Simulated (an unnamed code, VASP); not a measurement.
Two plane-wave programs on GeSe

Contents of INCAR:

```
SYSTEM = GeSe
PREC = Accurate
ENCUT = 520
EDIFF = 1E-7
ISMEAR = -1
SIGMA = 0.05
LREAL = .FALSE.
LASPH = .TRUE.
NELM = 60
ALGO = Normal
ISIF = 2
LWAVE = .FALSE.
LCHARG = .FALSE.
GGA = PE
NBANDS = 17
```

Contents of KPOINTS:

```
Automatic mesh
0
G
  8 8 8
  0 0 0
```

File POSCAR:

```
GeSe
1.0
    0.0000000000      2.7704969259      2.7704969259
    2.7704969259      0.0000000000      2.7704969259
    2.7704969259      2.7704969259      0.0000000000
Se Ge
1 1
Direct
    0.5000000000      0.5000000000      0.5000000000
    0.0000000000      0.0000000000      0.0000000000
```

File input.yaml:

```yaml
crystal:
  lattice:
    - [0.0, 2.7704969259, 2.7704969259]
    - [2.7704969259, 0.0, 2.7704969259]
    - [2.7704969259, 2.7704969259, 0.0]
  atoms:
    - { symbol: Se, position: [0.5, 0.5, 0.5] }
    - { symbol: Ge, position: [0.0, 0.0, 0.0] }
hamiltonian:
  xc: pbe
  pseudopotentials: { kind: paw }
kpoints:
  mp_grid: { grid: [8, 8, 8] }
scf:
  occupations: { method: fermi_dirac, width: 0.05 }
output:
  forces: true
  stress: true
  eigenvalues: true
```

Change from the starting cell: volume scaled by 0.96.

Alike in both runs: task single point; functional PBE; k mesh 8 × 8 × 8; occupations fermi-dirac, width 0.05 eV; no spin polarisation.

|  | VASP | unnamed code |
| --- | --- | --- |
| version | VASP 6.6.1 | unnamed code |
| potentials or method | VASP PAW PBE potentials, release 64 (Se, Ge_d) | unnamed-code PAW |
| plane-wave cutoff (eV) | 520 | 420 |
| valence electrons in the cell | 20 | 30 |

|  | VASP | unnamed code | unnamed code less VASP |
| --- | --- | --- | --- |
| gap on the k mesh at the Fermi level (eV) | 0.28 | 0.28 | -0.002 |
| least direct gap on the mesh (eV) | 0.28 | 0.28 | -0.002 |
| pressure (GPa) | 4.4 | 4.3 | -0.07 |

With one functional, cell and mesh, what is left measures potentials, basis and numerics. The two sets of potentials don't hold the same shells in valence.

A k mesh can miss the band edges.

Time and hardware:

- unnamed code: 1.1 s of wall time on 1 thread of an Intel Xeon at 2.3 GHz, started by `dft run input.yaml --threads 1 --pin off --max-ram 3584MiB --backend cpu --events-out ev --progress --plain --runs-dir out`.

Each run was timed once on a host shared with other jobs, which can slow it. A run may also have computed things that aren't shown. The unnamed code was a development build.
